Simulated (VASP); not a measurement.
# SnO: relaxation of the cell

SnO, P1 (no. 1), 4 atoms in the cell. PBE, relaxation of the cell; PAW potentials Sn_d, O (PBE set).

The cell is changed on purpose: volume scaled by 1.06, cell strained at random, atoms moved.

## Input

INCAR.step1:
```
SYSTEM = SnO
PREC = Accurate
ENCUT = 800
EDIFF = 1E-7
ISMEAR = 0
SIGMA = 0.05
LREAL = .FALSE.
LASPH = .TRUE.
NELM = 100
ALGO = Normal
LWAVE = .FALSE.
LCHARG = .FALSE.
IBRION = 2
NSW = 60
ISIF = 3
EDIFFG = -0.002
POTIM = 0.5
KPAR = 8
```

INCAR.step4, as INCAR.step1 but for:
```
- IBRION = 2
- NSW = 60
- ISIF = 3
- EDIFFG = -0.002
- POTIM = 0.5
+ NSW = 0
+ ISIF = 2
```

KPOINTS:
```
k-points
0
Gamma
  5 5 4
```

POSCAR.step1:
```
SnO
1.0
    3.9046180000     -0.0112350000     -0.0048180000
   -0.0112350000      3.9307380000      0.0239720000
   -0.0061740000      0.0307180000      5.0045580000
Sn O
2 2
Direct
    0.5058650000      0.0021570000      0.7639770000
   -0.0091110000      0.5029180000      0.2355460000
   -0.0021510000     -0.0000270000     -0.0004070000
    0.5053980000      0.4949520000      0.0008840000
```

POSCAR.step4:
```
SnO
1.0
    3.8669995665     -0.0000814503      0.0003962347
    0.0001146418      3.8707371310      0.0004238550
   -0.0000483672      0.0002893677      5.0629457154
Sn O
2 2
Direct
    0.5000432827      0.0000789671      0.7703775871
    0.9999491676      0.4999366073      0.2296198067
    0.0000005044      0.9999925862      0.0001982846
    0.5000080453      0.4999918394      0.9998043215
```

Commands (each step's output is kept before the next begins):
```
cat potpaw_PBE.64/Sn_d/POTCAR potpaw_PBE.64/O/POTCAR > POTCAR
cp INCAR.step1 INCAR
cp POSCAR.step1 POSCAR
mpirun -np 8 vasp_std > vasp.out
cp CONTCAR POSCAR
mpirun -np 8 vasp_std > vasp.out
cp CONTCAR POSCAR
mpirun -np 8 vasp_std > vasp.out
cp CONTCAR POSCAR
cp INCAR.step4 INCAR
cp POSCAR.step4 POSCAR
mpirun -np 8 vasp_std > vasp.out
```

## Result

- Volume (Å³/atom): 18.946
- Cell lengths a, b, c (Å): 3.8670, 3.8707, 5.0629
- Cell angles (degrees): 89.99, 90.00, 90.00
- Pressure in a fresh run at the final cell (GPa): 0.00
- Pressure printed at the end of the relaxation (GPa): 0.00
- Volume after each relaxation (Å³/atom): 18.949, 18.946, 18.946
- Ionic steps of each relaxation: 26 × 4 × 1
- Ionic steps, all stages: 32
- Electronic steps, all stages: 258

Limits: the start was distorted on purpose (volume up by 6 %, random strain, atoms moved at random), so the space group given is the start's and not the crystal's; the crystal is layered and the functional holds no dispersion, so the layer spacing and the volume aren't physical.

VASP 6.6.1 took 230 s on 8 cores (Intel Xeon 6975P-C (Granite Rapids)), a shared host.
